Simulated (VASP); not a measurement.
A run of VASP 6.6.1:

The input INCAR:

```
PREC     = Accurate       # precision mode
ENCUT    = 600            # plane-wave cutoff, eV
EDIFF    = 1E-7           # SCF threshold, eV
ISMEAR   = -1             # smearing method
SIGMA    = 0.05           # smearing width, eV
LREAL    = F              # projectors in reciprocal space
LASPH    = T              # aspherical terms in the spheres
NELM     = 100            # most SCF steps
ALGO     = Normal         # electronic algorithm
ISIF     = 3              # what is computed and relaxed
LWAVE    = F              # write WAVECAR
LCHARG   = F              # write CHGCAR
GGA      = B5             # functional
ALDAX    = 1.0          
AGGAX    = 1.0          
AGGAC    = 1.0          
ALDAC    = 0.0          
IVDW     = 11             # dispersion correction
VDW_S6   = 1.0          
VDW_S8   = 1.682        
VDW_SR   = 1.094        
VDW_SR8  = 1.0          
IBRION   = 2              # ionic algorithm
NSW      = 60             # ionic steps
EDIFFG   = -0.02          # ionic threshold
```

File KPOINTS:

```
regular mesh
0
Gamma
  7 7 4
```

The input POSCAR:

```
MgTe
1.0
    4.5200000000      0.0000000000      0.0000000000
   -2.2600000000      3.9144348251      0.0000000000
    0.0000000000      0.0000000000      7.3300000000
Te Mg
2 2
Direct
    0.6666666667      0.3333333333      0.8850000000
    0.3333333333      0.6666666667      0.3850000000
    0.6666666667      0.3333333333      0.5000000000
    0.3333333333      0.6666666667      0.0000000000
```

Potentials or basis: VASP PAW PBE potentials, release 64 (Te, Mg).

The run is started by

```console
$ cat potpaw_PBE.64/Te/POTCAR potpaw_PBE.64/Mg/POTCAR > POTCAR
$ mpirun -np 1 vasp_std > vasp.out
```

Hardware: 1 thread of AMD EPYC 9R45 96-Core Processor (Zen 5), on a shared host.

Question: How long does it take, and how much memory?

Answer: Wall time 5.3 min on 1 thread of AMD EPYC 9R45 96-Core Processor (Zen 5), on a shared host, peak memory 0.28 GiB. Counts: scf iterations 64, k points 24, ion steps 8.
